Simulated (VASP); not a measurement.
Write the native input for VASP 6.6.1 that does the following.

```
Task                   : single point
Functional             : PBE
Potentials or basis    : VASP PAW PBE potentials, release 64 (Ti_sv, O)
Cutoff                 : 520 eV
k mesh                 : 6 × 6 × 4
Occupations            : gaussian, width 0.1 eV
Spin                   : no spin polarisation
Dipole correction      : no
Further INCAR settings : ALGO = Normal; EDIFF = 1e-06; NBANDS = 22
```

The structure of Ti2O lies in POSCAR:

```
Ti2O
1.0
    2.9540793900      0.0000000000      0.0000000000
   -1.4770396900      2.5583076500      0.0000000000
    0.0000000000      0.0000000000      4.8223385800
Ti O
2 1
Direct
    0.3333333400      0.6666666900      0.7300537800
    0.6666666900      0.3333333400      0.2699462500
    0.0000000000      0.0000000000      0.0000000000
```

The cell comes from a database or a generator and needn't be the stable form of this composition.

These files were run (other wordings do the same):

INCAR

```
SYSTEM = Ti2O
  ALGO = Normal
  EDIFF = 1E-6
  ENCUT = 520
  GGA = PE
  ISIF = 2
  ISMEAR = 0
  LASPH = .TRUE.
  LCHARG = .FALSE.
  LREAL = .FALSE.
  LWAVE = .FALSE.
  NBANDS = 22
  NELM = 100
  PREC = Accurate
  SIGMA = 0.1
```

KPOINTS

```
k-points
0
G
  6 6 4
  0 0 0
```

Potentials or basis: VASP PAW PBE potentials, release 64 (Ti_sv, O).

Command:

```sh
$ cat potpaw_PBE.64/Ti_sv/POTCAR potpaw_PBE.64/O/POTCAR > POTCAR
$ mpirun -np 1 vasp_std > vasp.out
```

Results of the run:

* Pressure: 2.5 GPa
* Largest force: 0.181 eV/Å
* Band gap on the k mesh: none (metal or under the smearing width)

Caveat: the k mesh is coarse (spacing up to 0.41 Å⁻¹), so the values aren't converged; semilocal functionals often make such compounds metallic where correlation or magnetic order opens a gap, which also shifts bond lengths.

Run time: 44 s on 1 thread of AMD EPYC 7571, on a shared host, peak memory 0.12 GiB.
